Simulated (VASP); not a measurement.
Input of a VASP 6.6.1 run:

Contents of INCAR:

```
SYSTEM = Te2W
PREC = Accurate
ENCUT = 520
EDIFF = 1E-6
ISMEAR = 0
SIGMA = 0.05
LREAL = .FALSE.
LASPH = .TRUE.
NELM = 100
ALGO = Normal
ISIF = 2
LWAVE = .FALSE.
LCHARG = .FALSE.
GGA = PE
IVDW = 12
NBANDS = 35
```

KPOINTS

```
Automatic mesh
0
G
  6 6 1
  0 0 0
```

POSCAR

```
Te2W
1.0
    3.4998763255      0.0000000000      0.0000000000
   -1.7499381628      3.0309818080      0.0000000000
    0.0000000000      0.0000000000     13.7432108610
Te W
4 2
Direct
    0.1608381117      0.5707926718      0.8828349684
    0.8391618883      0.4292073282      0.1171650316
    0.8391618883      0.4292073282      0.3828349684
    0.1608381117      0.5707926718      0.6171650316
    0.5062486244      0.7627741389      0.2500000000
    0.4937513756      0.2372258611      0.7500000000
```

Potentials or basis: VASP PAW PBE potentials, release 64 (Te, W_sv).

Launch:

```sh
$ cat potpaw_PBE.64/Te/POTCAR potpaw_PBE.64/W_sv/POTCAR > POTCAR
$ mpirun -np 1 vasp_std > vasp.out
```

(1) What does it give for the band gap on the k mesh?

(2) Predict the largest force.

(3) Predict the dispersion energy per atom.

Results:

(1) 0.63 eV, indirect (least direct gap 1.14 eV).

(2) 0.477 eV/Å.

(3) -0.548 eV.

Caveat: the k mesh is coarse (spacing up to 0.46 Å⁻¹), so the values aren't converged; spin-orbit coupling is left out, which moves the levels of the heavy elements; an odd mesh through Γ misses points on the zone boundary, where band edges often lie.

Cost: the PBE+D3(BJ) single point behind this (6 atoms in its input) needed 2.3 min on one MPI rank of Intel Xeon Platinum 8488C (Sapphire Rapids). The host was shared with other jobs, which can slow a run.
